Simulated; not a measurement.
# Ta2N: a faulty run and its cure

Someone meant to compute Ta2N with PBE, plane waves and PAW and wrote this input.

```yaml
crystal:
  lattice:
    - [5.2965720514, 0.0, 0.0]
    - [-2.6482860257, 4.5869659495, 0.0]
    - [0.0, 0.0, 4.9391825701]
  atoms:
    - { symbol: Ta, position: [0.66636167, 0.66636167, 0.75361826] }
    - { symbol: Ta, position: [0.0, 0.33363833, 0.75361826] }
    - { symbol: Ta, position: [0.33363833, 0.0, 0.75361826] }
    - { symbol: Ta, position: [0.33363833, 0.33363833, 0.24638174] }
    - { symbol: Ta, position: [0.0, 0.66636167, 0.24638174] }
    - { symbol: Ta, position: [0.66636167, 0.0, 0.24638174] }
    - { symbol: "N", position: [0.6666666667, 0.3333333333, 0.5] }
    - { symbol: "N", position: [0.3333333333, 0.6666666667, 0.5] }
    - { symbol: "N", position: [0.0, 0.0, 0.0] }
basis:
  ecutwfc: 130
kpoints:
  mp_grid: { grid: [12, 12, 8] }
hamiltonian:
  xc: pbe
scf:
  occupations: { method: gaussian, width: 0.1 }
  max_iter: 100
output:
  forces: true
  stress: true
  eigenvalues: true
```

Command:

```bash
dft run input.yaml --threads 2 --pin off --max-ram 5120MiB --backend cpu --events-out ev --progress --plain --runs-dir out
```

The program printed (HF is the Harris–Foulkes energy, dr2 the density residual in eV):

```text
Warning: basis.ecutwfc = 130 eV is below the records' recommended 420 eV, and the density's cutoff is lower with it unless basis.ecutrho_ratio is high enough to keep the records' density cutoff: compare with a run at a higher cutoff
Pseudopotential: Ta, paw, valence charge 13, recommended cutoff 420 eV (normal)
Pseudopotential: N, paw, valence charge 5, recommended cutoff 420 eV (normal)
Crystal: 9 atoms, lattice volume = 119.998 Å³
Basis set: ecut = 130 eV, 405 PW (Γ), exchange–correlation on 40×40×40 points (8 copies of the dense FFT grid, shifted against one another)
Bands: 56, of which v1, the nominal top of the filled ones, is band 47 counted from 1 (46 counted from 0)
Symmetry: 12 space group operations
Space group: P-31m (ITA 162), of the structure as read, at distance tolerance 4.9e-5 Å
k-points: 131 of 1152
Initial density: superposition of atomic densities, corrected by the library's trained network
SCF iter   1: HF=-60628.523375 eV  Δρ=2.15e-1  dr2=3.53e1
SCF iter   2: HF=-60615.925395 eV  Δρ=1.13e-1  dr2=8.87e0
SCF iter   3: HF=-60611.095690 eV  Δρ=1.77e-2  dr2=2.49e-1
SCF iter   4: HF=-60610.957441 eV  Δρ=1.41e-3  dr2=1.89e-3
SCF iter   5: HF=-60610.957156 eV  Δρ=2.06e-4  dr2=5.40e-5
SCF iter   6: HF=-60610.955163 eV  Δρ=4.62e-5  dr2=3.44e-6
SCF iter   7: HF=-60610.955162 eV  Δρ=1.10e-5  dr2=1.83e-7
SCF iter   8: F=-60610.955162 eV  HF=-60610.955162 eV  Δρ=2.82e-6  dr2=1.33e-8
SCF 1 converged in 8 iterations: F = -60610.955162 eV  dr2 = 1.33e-8
SCF converged after 8 iterations
Free energy (F): -60610.955162 eV
E sigma→0 (E₀):  -60610.947993 eV
Entropy (-TS):   -0.014338 eV (-1.593 meV/atom)
Fermi energy:    20.508014 eV
--- Forces (eV/Å), atoms counted from 1 ---
  atom   1  Ta    -0.10707888    -0.18546605     1.36293694
  atom   2  Ta    -0.10707888     0.18546605     1.36293694
  atom   3  Ta     0.21415775    -0.00000000     1.36293694
  atom   4  Ta     0.10707888     0.18546605    -1.36293694
  atom   5  Ta     0.10707888    -0.18546605    -1.36293694
  atom   6  Ta    -0.21415775     0.00000000    -1.36293694
  atom   7  N      0.00000000     0.00000000    -0.00000000
  atom   8  N      0.00000000    -0.00000000     0.00000000
  atom   9  N      0.00000000    -0.00000000     0.00000000
--- Stress (GPa, compression-positive) ---
       14.370941      -0.000000      -0.000000
        0.000000      14.370941       0.000000
       -0.000000       0.000000      11.263586
  P = ⅓ Tr σ = 13.3352 GPa (133.352 kbar)
```

Task: The run converged, but its numbers aren't those of the intended crystal and state. Why?

Result: The fault is a cutoff far under the potentials' need. The plane waves can't represent the pseudo-wavefunctions. The cure is the recommended cutoff.

Fix (which also takes the iteration limit of the reference run):

```diff
 basis:
-  ecutwfc: 130
+  ecutwfc: 420
 scf:
-  max_iter: 100
```

With the mended input the run converges and gives no gap, a pressure of 2.86 GPa. The faulty run's energy lay 15.87 eV per atom higher.

The mended run took 85 s on 2 threads of Intel(R) Xeon(R) Processor @ 2.50GHz (Skylake/Cascade Lake), on a shared host, peak memory 0.83 GiB.